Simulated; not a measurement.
Wanted: the native input for a run.

| Quantity | Value |
| --- | --- |
| Task | relaxation of cell and atoms |
| Functional | BLYP |
| Dispersion | D4 |
| Potentials or basis | built-in PAW |
| Cutoff | 420 eV (not typed: the program's choice for these potentials) |
| k mesh | 8 × 8 × 8 |
| Occupations | fermi-dirac, width 0.05 eV |
| Spin | no spin polarisation |

InTe:

```
Te In
1.0
     0.00000    3.08000    3.08000
     3.08000    0.00000    3.08000
     3.08000    3.08000    0.00000
Te In
1 1
Cartesian
  3.0800 3.0800 3.0800
  0.0000 0.0000 0.0000
```

These files were run (other wordings do the same):

input.yaml

```yaml
crystal:
  lattice:
    - [0.0, 3.08, 3.08]
    - [3.08, 0.0, 3.08]
    - [3.08, 3.08, 0.0]
  atoms:
    - { symbol: Te, position: [0.5, 0.5, 0.5] }
    - { symbol: In, position: [0.0, 0.0, 0.0] }
hamiltonian:
  xc: blyp
  pseudopotentials: { kind: paw }
  dispersion: d4
kpoints:
  mp_grid: { grid: [8, 8, 8] }
scf:
  occupations: { method: fermi_dirac, width: 0.05 }
output:
  forces: true
  stress: true
relax:
  f_tol: 0.01
  max_steps: 40
  cell: { stress_tol: 0.05 }
```

Potentials or basis: built-in PAW.

Command:

```console
$ dft run input.yaml --threads 2 --pin off --max-ram 5120MiB --backend cpu --events-out ev --progress --plain --runs-dir out
```

It gave:

```
Relaxed volume                         : 30.85 Å³/atom
Relaxed cell                           : a = 4.435 Å, b = 4.435 Å, c = 4.435 Å, α = 60.00°, β = 60.00°, γ = 60.00°
Space group after relaxing (to 0.05 Å) : Fm-3m (No. 225)
Energy gained by relaxing              : 12.2 meV/atom
Ionic steps                            : 5
Pressure after relaxing                : 0.0 GPa
```

Caveat: the plane-wave basis is chosen anew once the cell has moved, so the energies of steps on either side of that aren't comparable; the PAW data sets come from PBE, with cores solved anew for the run's functional, which leaves a small shift of forces and pressure.

It took 5 s on 2 threads of Arm Neoverse V1, on a shared host, peak memory 0.36 GiB.
